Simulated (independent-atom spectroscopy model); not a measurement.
Calculated for a thin film: kinematic factor at the mean atomic weight, Rutherford cross section in the laboratory frame with L'Ecuyer screening, area = atoms × cross section. Energy loss, isotope splitting and nuclear resonances are left out, resolution is ideal, and atoms about as light as the ion give no peak. Conditions: 1 MeV ⁴He ions, scattering angle 150°.

Task: Which composition gives this spectrum?

```
energy (keV)  relative intensity
         762                27.0
         828               100.0
         876                99.2
```

In this model the signal per atom, relative to the largest, is 0.272 for the peak at 762, 0.504 for the peak at 828, 1.00 for the peak at 876.

A. Mn₂Cd₃Se
B. Mn₂Cd₃Se₂
C. MnCdSe₂
D. MnCdSe₄

Result: C. Assignments: 762 Mn, 828 Se, 876 Cd. Intensity over signal per atom gives Mn 27.0/0.272 ≈ 99, Se 100.0/0.504 ≈ 200, Cd 99.2/1.00 ≈ 99, in the ratio 1 : 2 : 1.
